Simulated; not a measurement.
## HgTe: equation of state with LDA

Crystal: HgTe.

```
CELL_PARAMETERS angstrom
-3.04560 3.04560 1.55941
3.04560 -3.04560 1.55941
3.04560 3.04560 -1.55941
ATOMIC_POSITIONS crystal
Hg 0.75000 0.25000 0.50000
Te 0.00000 0.00000 0.00000
```

Measurements of this composition are mostly on another form, of space group No. 216.

| Item | Value |
| --- | --- |
| Program | unnamed code |
| Task | equation of state |
| Functional | LDA |
| Potentials or basis | built-in PAW |
| Cutoff | 420 eV |
| Density cutoff | 1680 eV |
| k mesh | 10 × 10 × 10 |
| Occupations | fermi-dirac, width 0.05 eV |
| Spin | no spin polarisation |

```
Equilibrium volume                        : 25.99 Å³/atom (rough: see the caveat)
Bulk modulus at fixed shape and positions : 60 GPa (rough)
```

Energy against volume, from the lowest point:
```
volume (Å³/atom)  energy (meV/atom)
          27.193               0.00
          27.772              10.47
          28.351              24.09
          28.929              40.44
          29.508              59.16
          30.086              79.91
          30.665             102.42
```

All runs of the series together: 44 s on 2 threads of Arm Neoverse V2, on a shared host.

Caveat: the minimum lies near or beyond the end of the volumes run; the cell was scaled at fixed shape and fractional positions, which overstates the stiffness of a crystal with free parameters, most of all of layers and chains. Spin-orbit coupling is left out, which matters for the levels of Hg, Te.
